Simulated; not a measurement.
Consider a crystal of SnSe in space group P6_3mc (No. 186), with Sn on 2b; Se on 2b. Recipe of this trial structure of SnSe: species swapped into a database cell of CdSe, with Sn on the Cd sites.

Computed with an electronic-structure code, DFT PBE, scalar-relativistic, plane waves, PAW. Cutoff 420 eV, Γ-centred mesh, Gaussian smearing, no spin polarisation.

The zero of energy is the elements' standard structures at the same level; no fitted shifts are applied. The references include grey tin.

Question: Give the relaxed lattice parameters and positions.

Answer:

Space group P6_3mc (No. 186). a = 5.110 Å, b = 5.110 Å, c = 6.168 Å, α = 90.00°, β = 90.00°, γ = 120.00°
```tsv
atom	site	symmetry	x	y	z
Sn	2b	3m.	0.6667	0.3333	0.4557
Se	2b	3m.	0.6667	0.3333	0.9201
```

Sn is surrounded by 4 Se at 2.86–2.96 Å and 1 Se at 3.30 Å; Se has 4 Sn at 2.86–2.96 Å and 1 Sn at 3.30 Å. Another local minimum with the same sites may exist.

Question: Where does its energy lie, and is it a metal?

Answer: The formation energy is −0.337 eV/atom and the gap on the 6×6×6 mesh of the 4-atom cell is 0.74 eV.

The last run used Gaussian smearing of 0.02 eV. Kohn–Sham gaps at this level usually fall short of measured ones. The reference form of Se is held partly by dispersion forces, which this level lacks. A structure relaxed within its symmetry needn't be a true minimum. Another cell of SnSe relaxed alike, in Pnma (a cell as deposited in COD), lies 102 meV/atom lower, so this cell isn't the stable form at this level.

Wall time of the runs, where recorded: PBE single point (4 atoms), 5.5 s; PBE cell relaxation (3 runs, 4 to 8 atoms), 40 s to 4.4 min each. They ran on one thread of Intel Xeon 6975P-C (Granite Rapids). Launch command: `dft run input.yaml --threads 1 --pin off --max-ram 2560MiB --backend cpu --events-out ev --progress --plain --runs-dir out`. The times give a sense of scale, and aren't a controlled comparison. The hosts were shared, so the times are rough. The program was a development build.
